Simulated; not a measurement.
Input and command of a calculation (plane waves; scalar-relativistic PAW potentials unless the input names others):

```yaml
crystal:
  lattice:
    - [3.54837795, 0.0, 0.0]
    - [0.0, 3.54837795, 0.0]
    - [0.0, 0.0, 3.54837795]
  atoms:
    - { symbol: Mg, position: [0.0, 0.0, 0.0] }
    - { symbol: Tl, position: [0.5, 0.5, 0.5] }
basis:
  ecutwfc: 420
kpoints:
  mp_grid: { grid: [12, 12, 12] }
hamiltonian:
  xc: pbe
scf:
  occupations: { method: gaussian, width: 0.1 }
output:
  forces: true
  eigenvalues: true
  stress: true
```

```bash
dft run input.yaml --threads 1 --pin off --max-ram 1331MiB --backend cpu --events-out ev --progress --plain --runs-dir out
```

Abridged log:
```
Basis set: ecut = 420 eV, 895 PW (Γ), exchange–correlation on 48×48×48 points (8 copies of the dense FFT grid, shifted against one another)
Bands: 16, of which v1, the nominal top of the filled ones, is band 12 counted from 1 (11 counted from 0)
Symmetry: 48 space group operations
k-points: 84 of 1728
SCF iter   1: F=—  HF=-13367.950758 eV  |F-HF|=—  |Δ(HF+E_count)|=         —  Δρ=2.08e-3  dr2=5.12e-3  ethr=1.77e-3  ⟨swp⟩=5.3  Hψ=6685  notcnv=0
SCF iter   2: F=—  HF=-13367.948681 eV  |F-HF|=—  |Δ(HF+E_count)|=   2.08e-3  Δρ=1.29e-3  dr2=1.98e-3  ethr=2.23e-5  ⟨swp⟩=1.3  Hψ=2050  notcnv=0
SCF iter   3: F=—  HF=-13367.947933 eV  |F-HF|=—  |Δ(HF+E_count)|=   7.49e-4  Δρ=3.94e-4  dr2=1.32e-4  ethr=8.63e-6  ⟨swp⟩=2.0  Hψ=1482  notcnv=0
SCF iter   4: F=—  HF=-13367.947874 eV  |F-HF|=—  |Δ(HF+E_count)|=   5.84e-5  Δρ=1.13e-4  dr2=4.70e-6  ethr=5.72e-7  ⟨swp⟩=2.0  Hψ=1935  notcnv=0
SCF iter   5: F=—  HF=-13367.947958 eV  |F-HF|=—  |Δ(HF+E_count)|=   8.36e-5  Δρ=1.95e-5  dr2=1.51e-7  ethr=2.04e-8  ⟨swp⟩=3.0  Hψ=2227  notcnv=0
SCF iter   6: F=-13367.947958 eV  HF=-13367.947958 eV  |F-HF|=2.90e-9  |Δ(HF+E_count)|=   7.54e-8  Δρ=7.49e-6  dr2=1.30e-8  ethr=4.35e-10  ⟨swp⟩=6.0  Hψ=5849  notcnv=0
SCF 1 converged in 6 iterations: F = -13367.947958 eV  dr2 = 1.30e-8
SCF converged after 6 iterations
Free energy (F): -13367.947958 eV
Harris-Foulkes:  -13367.947958 eV  (|F-HF|=2.90e-9)
Internal energy: -13367.944948 eV  (E = F + TS)
E sigma→0 (E₀):  -13367.946453 eV
Entropy (-TS):   -0.003010 eV (-1.505 meV/atom)
Fermi energy:    10.304672 eV
--- Forces (eV/Å), atoms counted from 1 ---
  atom   1  Mg     0.00000000     0.00000000     0.00000000
  atom   2  Tl     0.00000000     0.00000000     0.00000000
--- Stress (GPa, compression-positive) ---
        5.365233       0.000000       0.000000
        0.000000       5.365233       0.000000
        0.000000       0.000000       5.365233
  P = ⅓ Tr σ = 5.3652 GPa (53.652 kbar)
```

Apart from outputs and empty bands, the input differs from a reference run on usual settings in kpoints.mp_grid.grid: [10, 10, 10] → [12, 12, 12]. The reference, at the same geometry (not necessarily relaxed), gave pressure 5.18 GPa, largest force 0.000 eV/Å, no gap on the mesh. This run converged in 6 SCF iterations (reference: 6) with an energy at zero smearing 3.64 meV/atom above the reference's, pressure 5.37 GPa, largest force 0.000 eV/Å, no gap on the mesh.

Run times: of two timed runs behind this (inputs of 2 atoms), the shorter needed 1.3 s of wall time and the longer 2.1 s, on one thread (processor not recorded). Among them: PBE single point, 1.3 s. The program was a development build.
